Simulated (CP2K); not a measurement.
NbRu in CP2K: convergence with rel cutoff ry

The system is NbRu.

```
Ru Nb
1.0
     3.18400    0.00000    0.00000
     0.00000    3.18400    0.00000
     0.00000    0.00000    3.18400
Ru Nb
1 1
Direct
  0.50607 0.49571 0.49754
  0.00233 0.98764 0.99602
```

The cell isn't the ideal one: atoms moved at random, drawn with an rms of 0.05 Å.

```yaml
Program: CP2K 2026.2
Task: single point
Functional: LDA
Potentials_or_basis: GTH_POTENTIALS Ru GTH-PADE-q16, Nb GTH-PADE-q13; DZVP-MOLOPT-PBE-GTH basis
Density_cutoff: 6123 eV
k_mesh: 6 × 6 × 6
Occupations: fermi-dirac, width 0.01 eV
Spin: no spin polarisation
```

These are the settings of the first run; the series varies rel cutoff ry, with any setting tied to it.

Hardware: 1 thread of Arm Neoverse V1, with other jobs on the host.

Task: The values tried are 20, 30, 40, 50, 60, 80, 100, loosest first. From which on does the energy stay within 1 meV/atom of the tightest run that finished?

Result: From 30 on.

| rel cutoff ry | energy less the tightest run, at zero smearing (meV/atom) | pressure (GPa) | SCF cycles | CPU time (s) | peak memory (GiB) |
| --- | --- | --- | --- | --- | --- |
| 20 | -20.12 | -13.61 | 14 | 42 | 0.3 |
| 30 | -0.11 | -14.76 | 13 | 45 | 0.3 |
| 40 | -0.01 | -14.77 | 13 | 46 | 0.3 |
| 50 | 0.00 | -14.77 | 13 | 48 | 0.3 |
| 60 | 0.00 | -14.77 | 13 | 49 | 0.3 |
| 80 | 0.00 | -14.77 | 13 | 63 | 0.3 |
| 100 | 0.00 | -14.77 | 13 | 68 | 0.3 |

Against the tightest run, the pressure stays within 0.1 GPa from 30 on. The tightest run that finished is the yardstick and may itself not be fully converged.

Caveat, for the tightest run too: the basis of atomic orbitals isn't converged, which shifts pressures, moduli and gaps.
